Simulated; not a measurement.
CsH:

```
Cs H
1.0
     3.81841    0.00000    0.00000
     0.00000    3.81841    0.00000
     0.00000    0.00000    3.81841
Cs H
1 1
Direct
  0.00000 0.00000 0.00000
  0.50000 0.50000 0.50000
```

The cell comes from a database or a generator and needn't be the stable form of this composition.

Program: an electronic-structure code. Alike in all runs: cell as given. Hardware: 1 thread of Arm Neoverse V2, with other jobs on the host.

Q: Order these runs on this cell by their wall time, lowest first.
A. task single point; level RPBE; potentials or basis all-electron LAPW, scalar-relativistic; spin off; k mesh 7 × 7 × 7; cutoff (eV) 99; smearing gaussian 0.05 eV; basis error allowed 0.001 eV/atom
B. task single point; level PBE; potentials or basis all-electron LAPW, scalar-relativistic; spin off; k mesh 5 × 5 × 5; cutoff (eV) 83; smearing fermi-dirac 0.02 eV; basis error allowed 0.004 eV/atom
C. task band structure; level LDA; potentials or basis all-electron LAPW, relativistic spinors; spin SOC, no magnetisation; k mesh 5 × 5 × 5; cutoff (eV) 99; smearing gaussian 0.05 eV; basis error allowed 0.001 eV/atom

A: B (1.2 s), A (2.5 s), C (24 s).
